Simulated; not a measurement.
## VInO₄: gradients before and after relaxing the atoms

Start: a structure deposited in the COD, taken as it stands.

Space group Cmcm (No. 63); a = 5.7650, b = 8.5420, c = 6.5920 Å.

```
site  Wyckoff  site symmetry       x       y       z
   V       4c            m2m  0.5000  0.8626  0.2500
  In       4a          2/m..  0.0000  0.0000  0.0000
  O5       8f            m..  0.5000  0.7503  0.0434
  O9       8g            ..m  0.7593  0.9787  0.2500
```

One atom of each set is listed; the run and its k-mesh use a cell of 12 atoms with edges of 5.15, 5.15, 6.59 Å.

Computed with an electronic-structure code: DFT, PBE, plane waves and PAW, scalar-relativistic, 420 eV cutoff, Γ-centred 5×5×4 k-points, Fermi–Dirac smearing 0.02 eV.

The largest force at the start is 0.50 eV/Å. Relaxing the ions at fixed cell moves them by 0.023 Å at most (atom 10, O) and 0.015 Å rms. End positions:

V (0.5000, 0.8612, 0.2500)
In (0.0000, 0.0000, 0.0000)
O5 (0.5000, 0.7502, 0.0423)
O9 (0.7553, 0.9784, 0.2500)

```
site  moved (Å)                         first shell before                          first shell after  V_zz before (10²¹ V/m²)  η before
   V      0.012                         4 O at 1.67–1.79 Å                         4 O at 1.67–1.78 Å                    -0.64      0.68
  In      0.000                              6 O at 2.16 Å                         6 O at 2.15–2.18 Å                    -4.26      0.78
  O5      0.008  1 V at 1.67 Å, 1 In at 2.16 Å, angle 133°  1 V at 1.67 Å, 1 In at 2.15 Å, angle 132°                     2.89      0.05
  O9      0.023              1 V at 1.79 Å, 2 In at 2.16 Å              1 V at 1.78 Å, 2 In at 2.18 Å                    -5.24      0.27
```

Problem. How do the gradients change?

Solution. 

```json
{"site": "V", "V_zz after": "0.53", "η after": "0.96", "change of V_zz": "–"}
{"site": "In", "V_zz after": "3.95", "η after": "0.53", "change of V_zz": "–"}
{"site": "O5", "V_zz after": "3.07", "η after": "0.02", "change of V_zz": "+0.18"}
{"site": "O9", "V_zz after": "-5.15", "η after": "0.31", "change of V_zz": "+0.09"}
```

The largest change of V_zz along a kept axis is on O5, from 2.89 to 3.07. The whole tensor moves most on In, by 1.39 along its most changed direction. In per cent, |V_zz| changes by -2 to +6 on O (all sites that start above 0.5, bar those whose gradient vanishes or changes sign or whose main axis turns by over 40°). On In, V the largest principal value lies along another axis in the second run, so the two V_zz can't be compared directly.

Without spin–orbit coupling (the program notes it for In) the gradients can shift by some per cent, and by up to a factor of two, as the program warns.
Before: At this cell the principal stresses reach 5 GPa in size with PBE, which can matter for small gradients.

Timing: of two timed runs behind this (inputs of 12 atoms), the shorter took 22 s of wall time and the longer 62 s, on one thread of Intel Xeon Platinum 8259CL (Skylake/Cascade Lake). Launch command: `dft run input.yaml --threads 1 --pin off --max-ram 2560MiB --backend cpu --events-out ev --progress --plain --runs-dir out`. The hosts were shared, so the times are rough. The program was a development build.
